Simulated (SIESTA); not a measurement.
Cu3Pd under changes of volume

One of the cells (12.561 Å³/atom); the others are scaled copies at fixed shape and fractional positions:

```
Pd Cu
1.0
     3.69000    0.00000    0.00000
     0.00000    3.69000    0.00000
     0.00000    0.00000    3.69000
Pd Cu
1 3
Direct
  0.00000 0.00000 0.00000
  0.50000 0.50000 0.00000
  0.50000 0.00000 0.50000
  0.00000 0.50000 0.50000
```

| Property | Result |
| --- | --- |
| Program | SIESTA 5.4.2 |
| Functional | PBEsol |
| Potentials or basis | PseudoDojo 0.4 standard (PBEsol files) |
| Basis | DZP (energy shift 0.003 Ry; two zetas on semicore shells) |
| Grid cutoff | 800 Ry |
| Energy shift | 0.003 Ry |
| k mesh | 7 × 7 × 7 |
| Occupations | fermi-dirac, width 0.05 eV |
| Spin | no spin polarisation |

```csv
volume (Å³/atom),energy over the lowest point (meV/atom),pressure (GPa)
11.807,8.51,6.7
12.058,1.38,2.6
12.310,0.00,-0.9
12.561,?,?
12.812,13.59,-7.4
13.063,27.38,-9.9
13.315,44.73,-12.0
```

**Question.** What does the run at 12.561 Å³/atom give?

**Answer.** Energy over the lowest point 4.20 meV/atom; pressure -4.4 GPa.

Worked out: A Birch-Murnaghan fit of order 3 (a polynomial in V^(-2/3)) to the other rows has its minimum at 12.23 Å³/atom with B0 = V·E''(V) = 176 GPa and B' = 4.6. It gives 4.44 meV/atom at 12.561 Å³/atom, against the run's 4.20, and -dE/dV = -4.4 GPa, against -4.4.

Energies are extrapolated to zero smearing.

Caveats: short orbitals over semicore shells can move pressures by several GPa; the basis of atomic orbitals isn't converged, which shifts pressures, moduli and gaps.

Time and hardware: 7 timed runs behind this (PBEsol single point; inputs of 4 atoms) needed 99 s to 2 min of wall time each (median 1.8 min), on one thread of Arm Neoverse V1. Launch command of the longest: `siesta Cu3Pd.fdf > Cu3Pd.out 2>&1`. The hosts were shared with other jobs.
